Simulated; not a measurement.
**PdRh: the effect of functional**

Crystal: PdRh.

```
CELL_PARAMETERS angstrom
1.38835 0.80156 4.52502
-1.38835 0.80156 4.52502
0.00000 -1.60313 4.52502
ATOMIC_POSITIONS crystal
Pd 0.00000 0.00000 0.00000
Rh 0.50000 0.50000 0.50000
```

The cell comes from a database or a generator and needn't be the stable form of this composition.

The cell isn't the ideal one: volume scaled by 1.02.

Alike in all runs:

* Program: an electronic-structure code
* Task: single point
* Potentials or basis: built-in PAW
* k mesh: 11 × 11 × 11
* Occupations: fermi-dirac, width 0.05 eV
* Spin: no spin polarisation

Question: One run gave: pressure -20.5 GPa. Which functional did it use?
A. r2SCAN
B. PBEsol
C. LDA

Answer: C.

```csv
functional,cutoff,pressure (GPa)
LDA,420 eV (not typed: the program's choice for these potentials),-20.5
PBEsol,420 eV (not typed: the program's choice for these potentials),-15.1
r2SCAN,500 eV (not typed: the program's choice for these potentials),-11.0
```

Caveats: the PAW data sets come from PBE, with cores solved anew for the run's functional, which leaves a small shift of forces and pressure.

Wall-clock times with 2 atoms in the input: PBEsol single point, 5 s; LDA single point, 6 s; r2SCAN single point, 10 s. They ran on one thread of Intel Xeon at 2.3 GHz. The times give a sense of scale, and aren't a controlled comparison. The hosts were shared with other jobs. The program was a development build.
